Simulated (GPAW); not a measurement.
**CuPd (Skaergaardite) in GPAW: convergence with plane-wave cutoff (eV)**

The system is CuPd (Skaergaardite).

```
CELL_PARAMETERS angstrom
2.98800 0.00000 0.00000
0.00000 2.98800 0.00000
0.00000 0.00000 2.98800
ATOMIC_POSITIONS crystal
Pd 0.50000 0.50000 0.50000
Cu 0.00000 0.00000 0.00000
```

```yaml
Program: GPAW 26.7.0
Task: convergence study
Functional: PBE
Potentials_or_basis: JTH PAW 2.0, PBE
Cutoff: 200 eV
Basis: pw
k_mesh: 9 × 9 × 9
Occupations: fermi-dirac, width 0.05 eV
Spin: no spin polarisation
```

These are the settings of the first run; the series varies plane-wave cutoff (eV), with any setting tied to it.

Hardware: 1 thread of Arm Neoverse V2, on a shared host.

```tsv
plane-wave cutoff (eV)	energy less the tightest run, at zero smearing (meV/atom)	pressure (GPa)	SCF cycles	CPU time (s)	peak memory (GiB)
200	15002.36	-857.71	12	8	0.12
250	2502.20	-171.83	11	7.9	0.13
300	476.83	-23.13	11	8.4	0.13
350	226.07	2.87	11	10	0.13
400	184.05	2.46	11	11	0.14
500	66.35	0.87	11	13	0.14
600	16.92	3.50	11	20	0.15
800	5.55	3.92	11	21	0.17
1000	0.00	4.15	11	37	0.2
```

Not settled before the last step: the energy (to 1 meV/atom), the pressure (to 0.1 GPa). The tightest run that finished is the yardstick and may itself not be fully converged.

Caveat, for the tightest run too: the program truncates these outside data sets.
